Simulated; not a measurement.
# TiMo: pressure against volume

TiMo, Cmmm, a = 3.184 Å, b = 4.663 Å, c = 4.299 Å. The structure is a Materials Project entry; whether it is the stable form wasn't checked. The program: PBE, PAW, 420 eV, Γ-centred 16×16×10 mesh on 2 atoms, Gaussian smearing 0.10 eV; no spin polarisation. Shape and atoms are relaxed at each volume; pressure is positive in compression.

| V (Å³/atom) | P (GPa) |
| --- | --- |
| 14.043 | ? |
| 14.521 | 19.86 |
| 15.000 | 12.25 |
| 15.479 | 5.68 |
| 15.957 | 0.00 |
| 16.436 | -4.91 |
| 16.915 | -9.15 |
| 17.553 | -13.90 |

Q: Take V0 = 15.957 Å³/atom, fit the third-order Birch–Murnaghan form to the other rows, and predict the missing pressure.

A: With the Eulerian strain f = ½[(V0/V)^(2/3) − 1] and y = P/[3f(1 + 2f)^(5/2)], the form is the line y = B0 + 1.5 B0 (B0′ − 4) f. Rows (f, y): 0.03244, 174.4; 0.02105, 175.0; 0.01024, 175.8; -0.00976, 176.2; -0.01906, 176.3; -0.03079, 176.4. Means f = 0.0006867, y = 175.68; Σ(Δf)² = 0.003004, ΣΔfΔy = -0.09368; the slope is their ratio. y = 175.7 − 31.19 f GPa, so B0 = 175.7 GPa and B0′ = 4 + 2 × (-31.19)/(3 × 175.7) = 3.88. At V = 14.043, f = 0.04446, y = 174.31 and P = 28.77 GPa. The run gave 28.68 GPa, so the fit is 0.09 GPa too high, a small miss on the scale of the series.

Wall times with 2 atoms in the input, where recorded: PBE fixed-volume relaxation (7 runs), 23 to 40 s each; PBE cell relaxation, 69 s. They ran on one thread of Arm Neoverse V2. Each time covers all that its run computed. The hosts were shared with other jobs. The program was a development build.
